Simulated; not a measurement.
# Sn (Fd-3m): a series of runs

One crystal, Sn, is run at these levels: PBE0; tasks: band structure, single point, equation of state.

All numbers are computed with an electronic-structure code; they aren't measurements. Logs are shortened: lines on timing, memory, paths and dates and some standing lists are left out, and cuts for length are marked.

### Step 1. The structure

It takes space group Fd-3m (No. 227, cubic). Conventional cell: a = 6.467 Å, b = 6.467 Å, c = 6.467 Å, α = 90.00°, β = 90.00°, γ = 90.00°. Sn (site symmetry -43m) has 4 Sn at 2.80 Å as nearest neighbours.

This isn't the form of Sn at room conditions, which is tetragonal (white tin).

### Step 2. Band structure, PBE0

Contents of input.yaml:

```yaml
crystal:
  lattice:
    - [0.0, 3.2333428, 3.2333428]
    - [3.2333428, 0.0, 3.2333428]
    - [3.2333428, 3.2333428, 0.0]
  atoms:
    - { symbol: Sn, position: [0.75, 0.75, 0.75] }
    - { symbol: Sn, position: [0.5, 0.5, 0.5] }
hamiltonian:
  xc: pbe0
  pseudopotentials: { kind: paw }
kpoints:
  mp_grid: { grid: [4, 4, 4] }
  band_path:
    path:
      - [[0.0, 0.0, 0.0], [0.5, 0.0, 0.5], [0.5, 0.25, 0.75], [0.375, 0.375, 0.75], [0.0, 0.0, 0.0], [0.5, 0.5, 0.5], [0.625, 0.25, 0.625], [0.5, 0.25, 0.75], [0.5, 0.5, 0.5], [0.375, 0.375, 0.75]]
      - [[0.625, 0.25, 0.625], [0.5, 0.0, 0.5]]
    npoints: 4
scf:
  occupations: { method: fermi_dirac, width: 0.05 }
  n_extra_bands: 6
output:
  forces: true
  stress: true
  eigenvalues: true
  fatbands: false
```

Potentials or basis: built-in PAW.

Command:

```console
$ dft run input.yaml --threads 2 --pin off --max-ram 5632MiB --backend cpu --events-out ev --progress --plain --runs-dir out
```

The log of the run:

```text
Warning: output.stress: scf.convergence.dr2_threshold = 1e-7 eV (the SCF's general default) is looser than the 2e-10 eV advised for a printed stress (1e-10 eV for each atom of the cell: 2). What an SCF threshold leaves in a stress goes as its square root, and in the free energy as the threshold itself, and one threshold admits the most on a small cell: of the crystals measured, under no hybrid functional and no lock of the moments, on runs that ended without the residual-converged pass, on stresses that held no estimate of that error, the worst erred by over 100 MPa in a component at 1e-7 eV an atom and by under 5 at 1e-10. Set scf.convergence.dr2_threshold to 2e-10 eV or tighter. The threshold is an SCF's pass mark: one that does not reach it within its budget of iterations ends unconverged, or closes short of it on a stop that the run arms, and scf.convergence.dr2_threshold's page says what that costs each kind of run
Warning: output.stress: scf.exx.energy_threshold = 1e-6 eV is looser than the 2e-8 eV advised for a stress under a hybrid functional (1e-8 eV for each atom of the cell: 2). Every SCF of the exchange loop can meet its threshold on dr2 while the loop round them stops early: no threshold on dr2 bounds what that leaves in the stress. Set scf.exx.energy_threshold to 2e-8 eV or tighter. The threshold is the loop's pass mark: a loop that does not reach it within its budget of cycles ends unconverged, and scf.exx.energy_threshold's page has the law
Warning: RAYON_NUM_THREADS=2 ignored (pool sized by the plan → 2); use --threads N
scf.n_extra_bands = 6 over 14 filled bands (N_el = 28.0): the run solves 20 bands
Engine: dft, aarch64-unknown-linux-gnu
Pseudopotentials: kind: paw
Pseudopotential: Sn, paw, valence charge 14, recommended cutoff 420 eV (normal), Sn.paw
Functional definition: PBE0
  parameter a = 0.25
  parameter kappa = 0.804
  parameter beta = 0.06672455060314922
  exchange = (1 - a)*pbe_x(kappa = kappa, mu = beta*pi^2/3) + a*exact_x
  correlation = pbe_c(beta = beta)
Crystal: 2 atoms, lattice volume = 67.606 Å³
Basis set: ecut = 420 eV, 1363 PW (Γ), exchange–correlation on 64×64×64 points (8 copies of the dense FFT grid, shifted against one another)
Bands: 20, of which v1, the nominal top of the filled ones, is band 14 counted from 1 (13 counted from 0)
Symmetry: 48 space group operations
Space group: Fd-3m (ITA 227), of the structure as read, at distance tolerance 4.1e-5 Å
k-points: 8 of 64
Non-local potential: Sn, projectors of the file, l = 0: 2, l = 1: 2, l = 2: 2, l = 3: 2
PAW form: soft (Blöchl's): semilocal exchange-correlation on the pseudo side does not see the compensation charge
PAW frozen core: Sn, regenerated for the run's functional, and the local potential with it (the file was generated under x = pbe(κ = 0.804, μ = 0.2195149727645171), c = pbe(β = 0.06672455060314922))
PAW one-centre angular grid: Sn, 590 points (default); XC on 64 Gauss nodes
Initial density: superposition of atomic densities (neutral atoms: chi_scale 0, normalization atom), corrected by the library's trained network
Initial wavefunctions: pseudopotential atomic-orbital guess
Functional: x = pbe(κ = 0.804, μ = 0.2195149727645171), c = pbe(β = 0.06672455060314922), warm-up for x = 0.75 pbe(κ = 0.804, μ = 0.2195149727645171) + 0.25 exact, c = pbe(β = 0.06672455060314922)
SCF iter   1: F=—  HF=-12048.163121 eV  |F-HF|=—  |Δ(HF+E_count)|=         —  Δρ=8.42e-4  dr2=5.37e-4  ethr=1.77e-3  ⟨swp⟩=11.2  Hψ=753  notcnv=0
preconditioner: auto → none  [insulator: Δε(μ)=0.575 eV  Ē_g=21.675 eV  σ=0.050 eV  W_gap=0.61  n_scr=14 (ndim 8)  ℏωp=23.9 eV  f_vac=0.091  D(μ)=0.83/eV (n_scr^D=0)]
iter 2 solved again at ethr=1.80e-7 eV; its pass at ethr=1.92e-6 eV (dr2=5.05e-5 eV) is discarded
SCF iter   2: F=—  HF=-12048.164023 eV  |F-HF|=—  |Δ(HF+E_count)|=   9.02e-4  Δρ=3.04e-4  dr2=5.08e-5  ethr=1.80e-7  ⟨swp⟩=2.2  Hψ=888  notcnv=0  defer=1
SCF iter   3: F=—  HF=-12048.164088 eV  |F-HF|=—  |Δ(HF+E_count)|=   6.48e-5  Δρ=9.61e-5  dr2=3.77e-6  ethr=1.80e-7  ⟨swp⟩=3.6  Hψ=320  notcnv=0  defer=1
SCF iter   4: F=—  HF=-12048.164099 eV  |F-HF|=—  |Δ(HF+E_count)|=   1.07e-5  Δρ=1.44e-5  dr2=7.90e-8  ethr=1.35e-8  ⟨swp⟩=4.1  Hψ=339  notcnv=0  defer=1
SCF iter   5: F=—  HF=-12048.164099 eV  |F-HF|=—  |Δ(HF+E_count)|=   4.74e-7  Δρ=5.08e-6  dr2=8.06e-9  ethr=2.82e-10  ⟨swp⟩=4.2  Hψ=499  notcnv=0  defer=1
SCF iter   6: F=—  HF=-12048.164099 eV  |F-HF|=—  |Δ(HF+E_count)|=   8.74e-9  Δρ=1.21e-6  dr2=7.04e-10  ethr=2.88e-11  ⟨swp⟩=4.1  Hψ=425  notcnv=0  defer=1
SCF iter   7: F=-12048.164099 eV  HF=-12048.164099 eV  |F-HF|=1.09e-11  |Δ(HF+E_count)|=  4.22e-10  Δρ=2.80e-7  dr2=2.46e-11  ethr=2.51e-12  ⟨swp⟩=3.5  Hψ=396  notcnv=0  defer=1
SCF 1 converged in 7 iterations: F = -12048.164099 eV  dr2 = 2.46e-11
Initial density: handed on by an earlier stage of this run
Initial wavefunctions: those handed on with the density
Functional: x = 0.75 pbe(κ = 0.804, μ = 0.2195149727645171) + 0.25 exact, c = pbe(β = 0.06672455060314922)
Frozen-core exchange: fock
iter 1 solved again at ethr=2.64e-5 eV; its pass at ethr=1.00e-1 eV (dr2=7.40e-3 eV) is discarded
SCF iter   1: F=—  HF=-12054.980322 eV  |F-HF|=—  |Δ(HF+E_count)|=         —  Δρ=5.70e-3  dr2=1.18e-2  ethr=2.64e-5  ⟨swp⟩=5.8  Hψ=986  notcnv=0
preconditioner: auto → none  [insulator: Δε(μ)=0.343 eV  Ē_g=24.722 eV  σ=0.050 eV  W_gap=0.66  n_scr=14 (ndim 8)  ℏωp=23.9 eV  f_vac=0.091  D(μ)=0.42/eV (n_scr^D=0)]
[... 9 lines left out ...]
SCF 2 converged in 10 iterations: F = -12055.004034 eV  dr2 = 1.24e-8
hybrid outer 1: dexx = +4.044e-2 eV, tail = 9.68e-3 eV
Frozen-core exchange: fock
[... 1 line left out ...]
preconditioner: auto → none  [insulator: Δε(μ)=0.450 eV  Ē_g=24.716 eV  σ=0.050 eV  W_gap=0.97  n_scr=14 (ndim 8)  ℏωp=23.9 eV  f_vac=0.094  D(μ)=0.02/eV (n_scr^D=0)]
[... 1 line left out ...]
SCF iter   3: F=-12055.008997 eV  HF=-12055.008997 eV  |F-HF|=2.48e-7  |Δ(HF+E_count)|=   1.03e-3  Δρ=5.70e-5  dr2=1.88e-6  ethr=1.06e-9  ⟨swp⟩=5.0  Hψ=574  notcnv=0
SCF 3 stopped early in 3 iterations: F = -12055.008997 eV  dr2 = 1.88e-6
hybrid outer 2: dexx = +1.090e-3 eV, tail = 9.39e-5 eV, Δε = 3.75e-1 eV (about 2.85e-2 eV left of the loop's levels)
Frozen-core exchange: fock
SCF iter   1: F=—  HF=-12055.008964 eV  |F-HF|=—  |Δ(HF+E_count)|=         —  Δρ=7.16e-6  dr2=2.25e-6  ethr=1.07e-7  ⟨swp⟩=3.5  Hψ=340  notcnv=0
preconditioner: auto → none  [insulator: Δε(μ)=0.669 eV  Ē_g=24.720 eV  σ=0.050 eV  W_gap=1.00  n_scr=14 (ndim 8)  ℏωp=23.9 eV  f_vac=0.095  D(μ)=0.00/eV (n_scr^D=0)]
SCF iter   2: F=—  HF=-12055.008964 eV  |F-HF|=—  |Δ(HF+E_count)|=   3.07e-8  Δρ=2.72e-6  dr2=2.22e-6  ethr=9.87e-11  ⟨swp⟩=4.6  Hψ=494  notcnv=0
SCF iter   3: F=—  HF=-12055.009009 eV  |F-HF|=—  |Δ(HF+E_count)|=   4.43e-5  Δρ=1.19e-5  dr2=5.79e-8  ethr=9.64e-12  ⟨swp⟩=5.1  Hψ=603  notcnv=0
SCF iter   4: F=—  HF=-12055.009008 eV  |F-HF|=—  |Δ(HF+E_count)|=   1.56e-8  Δρ=1.25e-6  dr2=1.21e-8  ethr=9.64e-12  ⟨swp⟩=4.0  Hψ=480  notcnv=0
SCF iter   5: F=—  HF=-12055.009009 eV  |F-HF|=—  |Δ(HF+E_count)|=   1.10e-7  Δρ=1.71e-6  dr2=1.05e-9  ethr=1.61e-12  ⟨swp⟩=5.1  Hψ=540  notcnv=0
SCF iter   6: F=—  HF=-12055.009009 eV  |F-HF|=—  |Δ(HF+E_count)|=  1.55e-10  Δρ=1.38e-7  dr2=2.32e-10  ethr=1.61e-12  ⟨swp⟩=2.0  Hψ=273  notcnv=0
Mixer restart at iter 6: flushing history
SCF iter   7: F=—  HF=-12055.009009 eV  |F-HF|=—  |Δ(HF+E_count)|=   1.50e-9  Δρ=2.17e-7  dr2=2.30e-11  ethr=1.00e-12  ⟨swp⟩=4.0  Hψ=340  notcnv=0
SCF iter   8: F=-12055.009009 eV  HF=-12055.009009 eV  |F-HF|=0.00e0  |Δ(HF+E_count)|=  2.36e-11  Δρ=7.57e-8  dr2=2.03e-12  ethr=1.00e-12  ⟨swp⟩=2.0  Hψ=273  notcnv=0
SCF 4 converged in 8 iterations: F = -12055.009009 eV  dr2 = 2.03e-12
  Residual-converged pass: ⟨swp⟩=4.5  Hψ=476  notcnv=0  max |occ|·‖R‖ = 9.3e-9 eV (tolerance 1.0e-8 eV)  dr2=2.01e-12  dr2_onsite=5.91e-13  max |Δocc| = 1.8e-15
hybrid outer 3: dexx = +1.351e-7 eV, tail = 2.55e-8 eV, Δε = 4.27e-3 eV (about 2.27e-4 eV left of the loop's levels)
NSCF: frozen V_eff on 42 k-points
hybrid SCF converged: 3 outer / 21 inner (+7 warm-up), last move |dexx| = 1.35e-7 eV, tail = 2.55e-8 eV
Stability not checked: this state was not tested for a lower state beside it, because the functional holds exact exchange (a hybrid, or Hartree-Fock), whose exchange loop this test does not read (fock_operator; see scf.lower_state_search)
Free energy (F): -12055.009009 eV
Frozen-core exchange: fock
Harris-Foulkes:  -12055.009009 eV  (|F-HF|=0.00e0)
Internal energy: -12055.008958 eV  (E = F + TS)
E sigma→0 (E₀):  -12055.008983 eV
Entropy (-TS):   -0.000051 eV (-0.026 meV/atom)
Fermi energy:    7.819195 eV
--- Per-component energies (eV) ---
  E_band       = -308.358214
  E_kinetic    = 374.685044
  E_local      = -2287.693581  (includes V_loc(G=0)·N_el)
  E_nonlocal   = -65.399587
  E_hartree    = 1323.894398
  E_xc         = -583.817478
  E_vxc        = -146.730977  (∫ρ·V_xc dr)
  E_exx        = -84.348598  (= α·E_x^exact, valence–valence)
  E_paw        = -8381.851146  (= ΣΔE_a)
  E_vpaw       = -662.310692  (= ΣTr[D̂ρ^β])
  E_aug_tail   = -0.000001  (compensation charges beyond the density's cutoff)
  E_ewald      = -2351.022677
  E_core_change = 0.544668  (= ΣΔE_core)
  E_smearing   = -0.000051  (= −TS)
  E_closure    = -0.000000  (closes the sum)
  Σ components = -12055.009009   (vs F -12055.009009, Δ=0.00e0)
--- Forces (eV/Å), atoms counted from 1 ---
  atom   1  Sn    -0.00000000     0.00000000    -0.00000000
  atom   2  Sn    -0.00000000    -0.00000000    -0.00000000
  max |Σ_I F_I| component: 5.55e-17 eV/Å
--- Stress (GPa, compression-positive) ---
        1.789260      -0.000000       0.000000
        0.000000       1.789260       0.000000
        0.000000      -0.000000       1.789260
  P = ⅓ Tr σ = 1.7893 GPa (17.893 kbar)
--- Band table (eV; the first three rows and the last of 8) ---
  k-point 0: bands = ["-16.5124", "-16.5124", "-16.5124", "-16.4503", "-16.4503", "-16.1207", "-16.1207", "-16.1207", "-16.1015", "-16.1015", "-4.4919", "7.4564", "7.4564", "7.4564", "8.1270", "10.7370", "10.7370", "10.7370", "13.7516", "16.7913"]
  k-point 1: bands = ["-16.5409", "-16.5409", "-16.4994", "-16.4067", "-16.4067", "-16.1621", "-16.1621", "-16.1367", "-16.0688", "-16.0688", "-3.8283", "3.0382", "6.6370", "6.6370", "8.9475", "11.7143", "11.7143", "13.3608", "15.0414", "15.6324"]
  k-point 2: bands = ["-16.5523", "-16.5523", "-16.4858", "-16.3846", "-16.3846", "-16.1767", "-16.1767", "-16.1534", "-16.0585", "-16.0585", "-2.6370", "0.3690", "6.1067", "6.1067", "8.5500", "11.8771", "11.8771", "14.3549", "17.4701", "17.7769"]
  k-point 7: bands = ["-16.5879", "-16.5879", "-16.3634", "-16.3634", "-16.2846", "-16.2846", "-16.2363", "-16.2363", "-16.0161", "-16.0161", "-0.8937", "-0.8937", "3.9701", "3.9701", "12.2424", "12.2424", "12.6726", "12.6726", "18.2017", "18.2017"]
```

It took 2.1 min on 2 threads of Arm Neoverse V1, shared host; peak memory 0.69 GiB.

The run converged, but a check on its numbers failed (symmetry, net force, bounds or a known fault of this set-up), so they aren't taken as properties of the crystal.

Caveat: the k mesh is coarse (spacing up to 0.42 Å⁻¹), so the values aren't converged, least of all with exact exchange; the mesh shows a gap though the element is a metal; spin-orbit coupling is left out, which moves the levels of the heavy elements; the PAW data sets come from PBE, with cores solved anew for the run's functional, which leaves a small shift of forces and pressure; the thresholds are loose for stress.

### Step 3. Single point, PBE0, 31.77 Å³/atom (volume scaled by 0.94)

Contents of input.yaml:

```yaml
crystal:
  lattice:
    - [0.0, 3.1673376916, 3.1673376916]
    - [3.1673376916, 0.0, 3.1673376916]
    - [3.1673376916, 3.1673376916, 0.0]
  atoms:
    - { symbol: Sn, position: [0.75, 0.75, 0.75] }
    - { symbol: Sn, position: [0.5, 0.5, 0.5] }
hamiltonian:
  xc: pbe0
  pseudopotentials: { kind: paw }
kpoints:
  mp_grid: { grid: [4, 4, 4] }
scf:
  occupations: { method: fermi_dirac, width: 0.05 }
output:
  forces: true
  stress: true
  eigenvalues: true
```

Potentials or basis: built-in PAW.

Command:

```console
$ dft run input.yaml --threads 2 --pin off --max-ram 5632MiB --backend cpu --events-out ev --progress --plain --runs-dir out
```

Wall time 11 s (2 threads of Arm Neoverse V1, shared host); peak memory 0.65 GiB.

The run converged. Its results:

| Property | Result |
| --- | --- |
| Free energy | -12054.9171 eV |
| Pressure | 5.7 GPa |
| Band gap on the k mesh | 1.19 eV, direct |

Caveat: the k mesh is coarse (spacing up to 0.43 Å⁻¹), so the values aren't converged, least of all with exact exchange; spin-orbit coupling is left out, which moves the levels of the heavy elements; the PAW data sets come from PBE, with cores solved anew for the run's functional, which leaves a small shift of forces and pressure; the thresholds are loose for stress.

(Part 1 of 2 ends here.)
